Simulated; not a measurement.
Runs of the program on AgI. It takes space group F-43m (No. 216, cubic). Conventional cell: a = 6.473 Å, b = 6.473 Å, c = 6.473 Å, α = 90.00°, β = 90.00°, γ = 90.00°. Around I (site symmetry -43m) lie 4 Ag at 2.80 Å. Ag (site symmetry -43m) is surrounded by 4 I at 2.80 Å. Measurements of this composition are mostly on another form, of space group No. 229.

```csv
task,level,cutoff (eV),points for each segment of the path,gap on the mesh (eV),pressure (GPa),V0 of scaled cells (Å³/atom),B0 (GPa)
band structure,LDA,420,14,1.05,-2.1,-,-
equation of state,r2SCAN,500,-,-,-,(a),29
band structure,r2SCAN,500,14,1.82,(c),-,-
equation of state,PBEsol,420,-,-,-,(b),34
```

Alike in all rows: potentials or basis built-in PAW; no spin polarisation; cell as given; k mesh 7 × 7 × 7; smearing fermi-dirac 0.05 eV.

Q: Fill in the values left out.

A: (a) 35.56; (b) 33.55; (c) 1.6.

Caveats: spin-orbit coupling is left out, which moves the levels of the heavy elements (some runs); the PAW data sets come from PBE, with cores solved anew for the run's functional, which leaves a small shift of forces and pressure (some runs); the PAW data sets were made with another functional, which shifts forces and pressure a little (some runs).

A k mesh can miss the band edges, and the runs leave out spin-orbit coupling on Ag, I.

Runs at the PBE level aren't shown here.

Wall-clock times with 2 atoms in the input: LDA band structure, 12 s on one thread; r2SCAN band structure, 28 s on 2 threads; PBEsol equation of state, 33 s on 2 threads; r2SCAN equation of state, 72 s on 2 threads. They ran on Intel Xeon at 2.3 GHz or Intel Xeon at 2.5 GHz (Skylake/Cascade Lake). Each time covers all that its run computed. The hosts were shared with other jobs. The program was a development build.
